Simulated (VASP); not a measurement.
## SnSeS under changes of volume

One of the cells (23.129 Å³/atom); the others are scaled copies at fixed shape and fractional positions:

```
Sn Se S
1.0
     3.71702    0.00000    0.00000
    -1.85851    3.21903    0.00000
     0.00000    0.00000    5.79898
Sn Se S
1 1 1
Direct
  0.33333 0.66667 0.00814
  0.00000 0.00000 0.73329
  0.66667 0.33333 0.25857
```

The cell comes from a database or a generator and needn't be the stable form of this composition.

- Program: VASP 6.6.1
- Functional: LDA
- Potentials or basis: VASP PAW LDA potentials, release 64 (Sn_d, Se, S)
- Cutoff: 520 eV
- k mesh: 8 × 8 × 4
- Occupations: gaussian, width 0.02 eV
- Spin: no spin polarisation

```csv
volume (Å³/atom),energy over the lowest point (meV/atom),pressure (GPa),gap on the mesh (eV),largest force (eV/Å)
22.204,?,?,?,?
22.666,2.49,1.7,0.81,0.193
23.129,0.00,0.0,0.79,0.004
23.591,2.17,-1.5,0.76,0.173
24.054,8.49,-2.9,0.74,0.334
```

Problem. What does the run at 22.204 Å³/atom give?

Solution. Energy over the lowest point 10.21 meV/atom; pressure 3.6 GPa; gap on the mesh 0.84 eV; largest force 0.401 eV/Å.

Worked out: A Birch-Murnaghan fit of order 2 (a polynomial in V^(-2/3)) to the other rows has its minimum at 23.14 Å³/atom with B0 = V·E''(V) = 80 GPa at fixed shape and positions, which overstates the stiffness. It gives 10.06 meV/atom at 22.204 Å³/atom, against the run's 10.21, and -dE/dV = 3.6 GPa, against 3.6. A straight line through the other rows of the gap, of slope -1.21 eV per unit of ln V, extrapolates to 0.84 eV, against the run's 0.84.

Energies are extrapolated to zero smearing.

Caveats: spin-orbit coupling is left out, which moves the levels of the heavy elements.

A mesh can miss the band edges.

Timing: 5 timed runs behind this (LDA equation of state; inputs of 3 atoms) took 19 to 22 s of wall time each (median 20 s), on one MPI rank of AMD EPYC 9R14 (Zen 4). Launch command: `mpirun -np 1 vasp_std > vasp.out`. The hosts were shared with other jobs.
